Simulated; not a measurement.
## YS: the change of pressure and energy less free atoms with volume scale

All results are calculated. Periodic Kohn-Sham DFT of a crystal at fixed atoms, scaled to volume_scale times the given cell; pressure positive in compression, energy less spherical unpolarised free atoms, largest_vzz the field gradient of largest size among the nuclei.

The cell before it is scaled or strained (space group Fm-3m, No. 225):
```
cell vectors (Å)
   0.0000     2.7437     2.7437
   2.7437     0.0000     2.7437
   2.7437     2.7437     0.0000
atoms (fractions of the cell vectors)
Y   0.50000  0.50000  0.50000
S   0.00000  0.00000  0.00000
```

Settings of every row: method all-electron LAPW; functional PBE; relativity scalar; k mesh 8x8x8; filling fermi-dirac; smearing width 0.01 eV; basis error target 0.25 meV/atom; nucleus gaussian.

Atom start moment: 0 on all atoms.

| row | volume scale | V (Å³/atom) | pressure (GPa) | energy less free atoms (eV/atom) |
| --- | --- | --- | --- | --- |
| 1 | 0.95 | 19.622 | 8.321 | -6.3272 |
| 2 | 0.975 | 20.136 | ? | ? |
| 3 | 1 | 20.653 | 2.372 | -6.3608 |
| 4 | 1.025 | 21.171 | -0.066 | -6.3645 |
| 5 | 1.05 | 21.687 | -2.204 | -6.3607 |

Question: what pressure and energy less free atoms should row 2 give?

Worked fit of pressure. Take u = (V_r/V)^(2/3) − 1 with V_r = 20.912 Å³ an atom, which is twice the finite (Eulerian) strain; such expansions in the strain, on which the Birch-Murnaghan equation of state is built, carry the rest volume and the bulk modulus. The shown rows have u = 0.04336, 0.00834, -0.00817, -0.02397. Least squares give pressure = 1.1112 + 148.198 × u + 416.62 × u² GPa; a straight line predicts inner rows, each left out in turn, worse (root mean square 0.29 against 0.012 GPa). The rows lie off it by 0.001, -0.004, 0.006, -0.002 (root mean square 0.0038 GPa). The pressure vanishes at u = -0.0077, or V = 21.15 Å³ an atom, and there the bulk modulus at fixed shape and fractions is B = −V dP/dV = (2/3)(1 + u) dP/du = 93.8 GPa. The withheld row has u = 0.02553, so the fit gives 1.1112 + 148.198 × (0.02553) + 416.62 × (0.02553)² = 5.166 GPa.

The calculation gave 5.151 GPa. The fit lies 0.015 GPa (0.14 % of the column's range) above it; its largest miss of a shown row is 0.006 GPa.

Worked fit of energy less free atoms. Take u = (V_r/V)^(2/3) − 1 with V_r = 20.912 Å³ an atom, which is twice the finite (Eulerian) strain; such expansions in the strain, on which the Birch-Murnaghan equation of state is built, carry the rest volume and the bulk modulus. The shown rows have u = 0.04336, 0.00834, -0.00817, -0.02397. Least squares give energy less free atoms = −6.36364 + 0.2203 × u + 14.302 × u² eV/atom; a straight line predicts inner rows, each left out in turn, worse (root mean square 0.0099 against 2.6e-05 eV/atom). All shown rows lie on it to the printed digit. Its lowest point lies at u = -0.0077, or V = 21.16 Å³ an atom, and the curvature there gives the bulk modulus at fixed shape and fractions, B = (4/9)(1 + u)² E″(u)/V = 94.8 GPa. The withheld row has u = 0.02553, so the fit gives −6.36364 + 0.2203 × (0.02553) + 14.302 × (0.02553)² = -6.3487 eV/atom.

The calculation gave -6.3488 eV/atom. The fit lies 0.0001 eV/atom (0.27 % of the column's range) above it, one unit of the last digit.

Time and hardware: 5 timed runs behind this (inputs of 2 atoms) took 2.6 to 4.5 s of wall time each (median 2.8 s), on one thread (processor not recorded). The program was a development build.
